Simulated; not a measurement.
# HfGeS on a mismatched substrate

Theory: DFT r2SCAN, scalar-relativistic, plane waves, PAW. Settings: 500 eV cutoff, 10×10×6 k-mesh, Gaussian smearing of 0.10 eV, no spin polarisation.

The relaxed crystal:

```
Hf Ge S
1.0
     3.61778    0.00000    0.00000
     0.00000    3.61778    0.00000
     0.00000    0.00000    7.96335
Hf Ge S
2 2 2
Direct
  0.00000 0.50000 0.27348
  0.50000 0.00000 0.72652
  0.00000 0.00000 0.00000
  0.50000 0.50000 0.00000
  0.00000 0.50000 0.61996
  0.50000 0.00000 0.38004
```

The a-b plane is strained alike in both directions, as on a substrate, while c and the atoms relax within the symmetry that the strain leaves. Stress is positive in compression; energies are free energies at the smearing used, per atom. In a metal the modulus and the response of c depend on the k mesh and the smearing, and in simple metals such as Al they can be off by tens of per cent.

Spin–orbit coupling is left out, which can shift energies with elements as heavy as these.

```
strain (%) c (Å)  σ in plane (GPa)  ΔE (meV/atom)
      -2.0  8.0721              5.87          12.32
      -1.0  8.0141              2.82           2.98
      +0.0  7.9634             -0.03           0.00
      +1.0  7.9189             -2.66           2.97
      +2.0  7.8770             -5.06          11.44
```

**Question.** Get the biaxial modulus twice, from the stresses and from the energies of the innermost pair.

**Answer.** From stress: M = −Δσ/Δε = (2.82 − (-2.66)) / 0.020 = 274 GPa. Two in-plane directions each store σε/2, so the energy density is Mε²: M = (mean ΔE)/(V ε²) = 2.97 meV / (17.371 Å³ × 0.010²) × 0.16022 GPa Å³/meV = 274 GPa. The two agree.

**Question.** How well does Mε², with M from the stresses, predict the outermost points?

**Answer.** 11.9 meV predicted against 12.3 computed at -2.0 %; 11.9 meV predicted against 11.4 computed at +2.0 %. The departures hold terms beyond second order and the noise of the energies.

**Question.** How does c respond, and up to what thickness can a film with 1 % or 2 % misfit stay coherent on a thick substrate?

**Answer.** c answers with ε_c = −0.60 ε. In an isotropic solid that ratio is 2ν/(1 − ν), so ν = r/(2 + r) = 0.23. A film of thickness h stores Mε²h per area, 27.4 mJ/m² per nm at 1 %. The Matthews–Blakeslee balance for pure edge misfit dislocations, h = b/(8πf(1 + ν)) × (ln(h/b) + 1), with b taken as the in-plane vector a = 3.62 Å, solved by iteration, gives 4.0 nm at f = 1 % and 1.4 nm at 2 %. This is an isotropic estimate in which the moduli cancel; the real Burgers vector, glide system, anisotropy and slow kinetics can shift it by a factor of a few, mostly upward.

Cost: 5 runs of about 24 core-minutes in all, on Arm Neoverse V1 (shared hosts).